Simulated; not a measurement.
# RbLuSe2 (R-3m): reference runs

Reference runs on RbLuSe2: the cell as given and a disturbed copy.

All numbers are computed with an electronic-structure code; they aren't measurements. Logs are shortened: lines on timing, memory, paths and dates and some standing lists are left out, and cuts for length are marked.

## Step 1: The structure

The structure is trigonal, space group R-3m (No. 166). Conventional cell: a = 4.129 Å, b = 4.129 Å, c = 23.614 Å, α = 90.00°, β = 90.00°, γ = 120.00°. Lu (site symmetry -3m) is surrounded by 6 Se at 2.84 Å. Around Rb (site symmetry -3m) lie 6 Se at 3.38 Å. Se (site symmetry 3m) has 3 Lu at 2.84 Å as nearest neighbours.

## Step 2: Single point, PBE

The input, input.yaml:

```yaml
crystal:
  lattice:
    - [2.0647, 1.1920551008, 7.8713333333]
    - [-2.0647, 1.1920551008, 7.8713333333]
    - [0.0, -2.3841102016, 7.8713333333]
  atoms:
    - { symbol: Lu, position: [0.5, 0.5, 0.5] }
    - { symbol: Rb, position: [0.0, 0.0, 0.0] }
    - { symbol: Se, position: [0.76821, 0.76821, 0.76821] }
    - { symbol: Se, position: [0.23179, 0.23179, 0.23179] }
hamiltonian:
  xc: pbe
  pseudopotentials: { kind: paw }
kpoints:
  mp_grid: { grid: [8, 8, 8] }
scf:
  occupations: { method: fermi_dirac, width: 0.05 }
output:
  forces: true
  stress: true
  eigenvalues: true
```

Potentials or basis: built-in PAW.

Launch:

```
dft run input.yaml --threads 2 --pin off --max-ram 5120MiB --backend cpu --events-out ev --progress --plain --runs-dir out
```

Log:

```text
Warning: RAYON_NUM_THREADS=2 ignored (pool sized by the plan → 2); use --threads N
basis.fft_grid_basis auto: the FFT boxes are laid along the combinations [[1, 0, -1], [0, 1, -1], [0, 0, 1]] of the cell's own vectors, 4.129, 4.129 and 8.224 Å long. The dense box has 30×30×60 points. Along the cell's own vectors, as sized, it would have 60×60×60, 4.00 times as many. Of the 12 symmetry operations that the crystal satisfies within crystal.symmetry.tolerance (time reversal apart; of a slab, those that keep its plane) the dense box along the cell's own vectors carries 12, and the one as laid loses 8 of those. basis.fft_grid_basis: typed keeps the cell's own vectors: state it where this run's energies or levels are differenced outside the engine with another run's, or held beside a run that keeps those vectors.
Engine: dft, aarch64-unknown-linux-gnu
Pseudopotentials: kind: paw
Pseudopotential: Lu, paw, valence charge 25, recommended cutoff 420 eV (normal), Lu.paw
Pseudopotential: Rb, paw, valence charge 9, recommended cutoff 420 eV (normal), Rb.paw
Pseudopotential: Se, paw, valence charge 16, recommended cutoff 420 eV (normal), Se.paw
Functional definition: PBE
  parameter kappa = 0.804
  parameter beta = 0.06672455060314922
  exchange = pbe_x(kappa = kappa, mu = beta*pi^2/3)
  correlation = pbe_c(beta = beta)
Crystal: 4 atoms, lattice volume = 116.239 Å³
Basis set: ecut = 420 eV, 2253 PW (Γ), FFT grids on a1−a3, a2−a3, a3, exchange–correlation on 60×60×120 points (8 copies of the dense FFT grid, shifted against one another)
Bands: 40, of which v1, the nominal top of the filled ones, is band 33 counted from 1 (32 counted from 0)
Symmetry: 12 space group operations
Space group: R-3m (ITA 166), of the structure as read, at distance tolerance 4.9e-5 Å
k-points: 65 of 512
Non-local potential: Lu, projectors of the file, l = 0: 3, l = 1: 2, l = 2: 2, l = 3: 3
Non-local potential: Rb, projectors of the file, l = 0: 3, l = 1: 2, l = 2: 2
Non-local potential: Se, projectors of the file, l = 0: 2, l = 1: 2, l = 2: 3, l = 3: 1
PAW form: soft (Blöchl's): semilocal exchange-correlation on the pseudo side does not see the compensation charge
PAW one-centre angular grid: Lu, 590 points (default); XC on 64 Gauss nodes
PAW one-centre angular grid: Rb, 110 points (default); XC on 64 Gauss nodes
PAW one-centre angular grid: Se, 590 points (default); XC on 64 Gauss nodes
Initial density: superposition of atomic densities (neutral atoms: chi_scale 0, normalization atom), corrected by the library's trained network
Initial wavefunctions: pseudopotential atomic-orbital guess
Functional: x = pbe(κ = 0.804, μ = 0.2195149727645171), c = pbe(β = 0.06672455060314922)
SCF iter   1: F=—  HF=-28944.646798 eV  |F-HF|=—  |Δ(HF+E_count)|=         —  Δρ=8.63e-4  dr2=1.23e-3  ethr=1.77e-3  ⟨swp⟩=8.0  Hψ=11869  notcnv=0  defer=10
preconditioner: auto → Resta (q_TF=auto, 2.483 Å⁻¹)  ε∞=5.3  [insulator: Δε(μ)=1.897 eV  Ē_g=9.944 eV  σ=0.050 eV  W_gap=1.00  n_scr=30 (ndim 8)  ℏωp=20.7 eV  f_vac=0.094  D(μ)=0.00/eV (n_scr^D=0)  ε∞_Penn≈5.3]
SCF iter   2: F=—  HF=-28944.644506 eV  |F-HF|=—  |Δ(HF+E_count)|=   2.29e-3  Δρ=4.66e-4  dr2=3.12e-4  ethr=1.86e-6  ⟨swp⟩=3.8  Hψ=7841  notcnv=0  defer=96
SCF iter   3: F=—  HF=-28944.644453 eV  |F-HF|=—  |Δ(HF+E_count)|=   5.24e-5  Δρ=3.15e-4  dr2=1.42e-4  ethr=4.73e-7  ⟨swp⟩=3.0  Hψ=5138  notcnv=0  defer=46
automatic band count: iteration 3 solves 39 bands in place of 40: the levels show a gap, and the empty bands left out lie too high to hold charge; the band table lists the bands solved (type scf.n_extra_bands for more)
SCF iter   4: F=—  HF=-28944.644422 eV  |F-HF|=—  |Δ(HF+E_count)|=   3.17e-5  Δρ=1.10e-4  dr2=1.60e-5  ethr=2.15e-7  ⟨swp⟩=2.0  Hψ=4604  notcnv=0  defer=46
SCF iter   5: F=—  HF=-28944.644420 eV  |F-HF|=—  |Δ(HF+E_count)|=   1.22e-6  Δρ=4.50e-5  dr2=3.14e-6  ethr=2.42e-8  ⟨swp⟩=3.0  Hψ=5156  notcnv=0  defer=46
SCF iter   6: F=—  HF=-28944.644422 eV  |F-HF|=—  |Δ(HF+E_count)|=   1.48e-6  Δρ=1.69e-5  dr2=3.53e-7  ethr=4.76e-9  ⟨swp⟩=2.1  Hψ=4684  notcnv=0  defer=46
SCF iter   7: F=-28944.644422 eV  HF=-28944.644422 eV  |F-HF|=9.57e-8  |Δ(HF+E_count)|=   1.14e-7  Δρ=6.78e-6  dr2=5.56e-8  ethr=1.52e-10  ⟨swp⟩=12.2  Hψ=17514  notcnv=0
SCF 1 converged in 7 iterations: F = -28944.644422 eV  dr2 = 5.56e-8
SCF converged after 7 iterations
Free energy (F): -28944.644422 eV
Harris-Foulkes:  -28944.644422 eV  (|F-HF|=9.57e-8)
Internal energy: -28944.644422 eV  (E = F + TS)
E sigma→0 (E₀):  -28944.644422 eV
Fermi energy:    8.943870 eV
--- Per-component energies (eV) ---
  E_band       = -905.208193
  E_kinetic    = 850.879053
  E_local      = -15176.136256  (includes V_loc(G=0)·N_el)
  E_nonlocal   = -443.751793
  E_hartree    = 6851.002399
  E_xc         = -560.218757
  E_vxc        = -595.569258  (∫ρ·V_xc dr)
  E_paw        = -13813.031598  (= ΣΔE_a)
  E_vpaw       = 757.362932  (= ΣTr[D̂ρ^β])
  E_aug_tail   = -0.001160  (compensation charges beyond the density's cutoff)
  E_ewald      = -6653.386308
  E_smearing   = -0.000000  (= −TS)
  E_closure    = -0.000000  (closes the sum)
  Σ components = -28944.644422   (vs F -28944.644422, Δ=0.00e0)
--- Forces (eV/Å), atoms counted from 1 ---
  atom   1  Lu     0.00000000     0.00000000     0.00000000
  atom   2  Rb    -0.00000000     0.00000000    -0.00000000
  atom   3  Se     0.00000000    -0.00000000     0.02209515
  atom   4  Se     0.00000000     0.00000000    -0.02209515
  max |Σ_I F_I| component: 6.94e-18 eV/Å
--- Stress (GPa, compression-positive) ---
        1.201283       0.000000       0.000000
        0.000000       1.201283       0.000000
        0.000000       0.000000       1.375592
  P = ⅓ Tr σ = 1.2594 GPa (12.594 kbar)
--- Band table (eV; the first three rows and the last of 65) ---
  k-point 0: bands = ["-47.5737", "-38.0680", "-38.0680", "-38.0679", "-38.0679", "-38.0632", "-38.0632", "-38.0629", "-38.0629", "-38.0619", "-38.0619", "-18.3527", "-18.2848", "-18.2118", "-18.2118", "-4.1299", "-3.7664", "-2.3179", "-2.3179", "-1.9975", "3.6815", "3.6815", "3.6949", "3.7000", "3.7154", "3.7154", "3.7375", "4.5733", "6.3339", "6.3339", "7.6362", "7.9818", "7.9818", "10.6659", "11.0735", "11.2359", "11.2359", "12.8789", "13.1706"]
  k-point 1: bands = ["-47.5735", "-38.0680", "-38.0680", "-38.0679", "-38.0679", "-38.0632", "-38.0632", "-38.0629", "-38.0629", "-38.0619", "-38.0618", "-18.3469", "-18.2822", "-18.2235", "-18.2143", "-4.0568", "-3.7218", "-2.3759", "-2.3352", "-2.0425", "3.6811", "3.6848", "3.6975", "3.7013", "3.7097", "3.7150", "3.7325", "4.7484", "6.1130", "6.3753", "7.1837", "7.6434", "7.7623", "10.9955", "11.0643", "11.5580", "11.7815", "12.6305", "13.2586"]
  k-point 2: bands = ["-47.5730", "-38.0680", "-38.0680", "-38.0679", "-38.0679", "-38.0632", "-38.0631", "-38.0630", "-38.0629", "-38.0618", "-38.0618", "-18.3329", "-18.2760", "-18.2513", "-18.2204", "-3.8691", "-3.6317", "-2.4890", "-2.3765", "-2.1468", "3.6844", "3.6920", "3.6955", "3.7041", "3.7100", "3.7143", "3.7223", "5.0358", "5.7185", "6.1746", "6.4637", "7.3545", "7.4505", "10.6385", "11.7354", "12.1610", "12.4363", "13.1350", "13.3188"]
  k-point 64: bands = ["-47.5737", "-38.0680", "-38.0680", "-38.0679", "-38.0679", "-38.0632", "-38.0632", "-38.0629", "-38.0629", "-38.0619", "-38.0619", "-18.3552", "-18.2822", "-18.2118", "-18.2118", "-4.3327", "-3.4044", "-2.3180", "-2.3180", "-2.1965", "3.6811", "3.6811", "3.6824", "3.6998", "3.7153", "3.7153", "3.7375", "5.0221", "6.3808", "6.3808", "6.7211", "7.8694", "7.8694", "11.0949", "11.2894", "11.2894", "11.9041", "12.7592", "13.4581"]
```

It took 9.2 s on 2 threads of Arm Neoverse V1, shared host; peak memory 0.54 GiB.

What came out:

- Free energy: -28944.6444 eV
- Pressure: 1.3 GPa
- Largest force: 0.022 eV/Å
- Band gap on the k mesh: 1.91 eV, indirect (least direct gap 2.68 eV)

Forces on the atoms (eV/Å):
```
Lu   0.000  0.000  0.000
Rb   0.000  0.000  0.000
Se   0.000  0.000  0.022
Se   0.000  0.000 -0.022
```

Caveat: spin-orbit coupling is left out, which moves the levels of the heavy elements.

## Step 3: Single point, PBE (atoms moved at random, drawn with an rms of 0.05 Å)

The input, input.yaml:

```yaml
crystal:
  lattice:
    - [2.0647, 1.1920551008, 7.8713333333]
    - [-2.0647, 1.1920551008, 7.8713333333]
    - [0.0, -2.3841102016, 7.8713333333]
  atoms:
    - { symbol: Lu, position: [0.497943, 0.496008, 0.498136] }
    - { symbol: Rb, position: [-0.00608, 0.002293, 0.004048] }
    - { symbol: Se, position: [0.777542, 0.764425, 0.765895] }
    - { symbol: Se, position: [0.237316, 0.229874, 0.23351] }
hamiltonian:
  xc: pbe
  pseudopotentials: { kind: paw }
kpoints:
  mp_grid: { grid: [8, 8, 8] }
scf:
  occupations: { method: fermi_dirac, width: 0.05 }
output:
  forces: true
  stress: true
  eigenvalues: true
```

Potentials or basis: built-in PAW.

Launch:

```
dft run input.yaml --threads 2 --pin off --max-ram 5120MiB --backend cpu --events-out ev --progress --plain --runs-dir out
```

Wall time 62 s (2 threads of Arm Neoverse V1, shared host); peak memory 1 GiB.

The run converged. Its results:

```yaml
Free_energy: -28944.5988 eV
Pressure: 1.2 GPa
Largest_force: 0.914 eV/Å
Band_gap_on_the_k_mesh: 1.85 eV, indirect (least direct gap 2.63 eV)
```

Forces on the atoms (eV/Å):
```
Lu   0.080  0.046  0.909
Rb   0.050  0.027 -0.092
Se  -0.105 -0.071 -0.328
Se  -0.025 -0.002 -0.489
```

Stress tensor (GPa, compression positive):
```
1.33 0.08 0.15
0.08 1.22 0.11
0.15 0.11 1.20
```

Levels at points of the mesh, in eV from the valence-band top:
```
              k point  band 31  band 32  band 33  band 34  band 35  band 36
   (0.00, 0.00, 0.00)    -0.41     0.00     0.00     2.63     3.05     3.18
  (0.00, 0.00, -0.50)    -1.57    -1.39    -0.95     2.26     3.94     4.49
  (0.00, -0.50, 0.00)    -1.57    -1.40    -0.94     2.26     3.95     4.48
 (0.00, -0.50, -0.50)    -1.66    -1.02    -0.87     1.85     3.96     4.82
  (-0.50, 0.00, 0.00)    -1.57    -1.41    -0.96     2.24     3.96     4.46
 (-0.50, 0.00, -0.50)    -1.68    -1.01    -0.86     1.86     3.97     4.82
 (-0.50, -0.50, 0.00)    -1.69    -1.00    -0.86     1.86     3.97     4.82
(-0.50, -0.50, -0.50)    -1.31    -0.11    -0.11     3.06     3.23     3.25
```

Caveat: spin-orbit coupling is left out, which moves the levels of the heavy elements. A k mesh can miss the band edges.
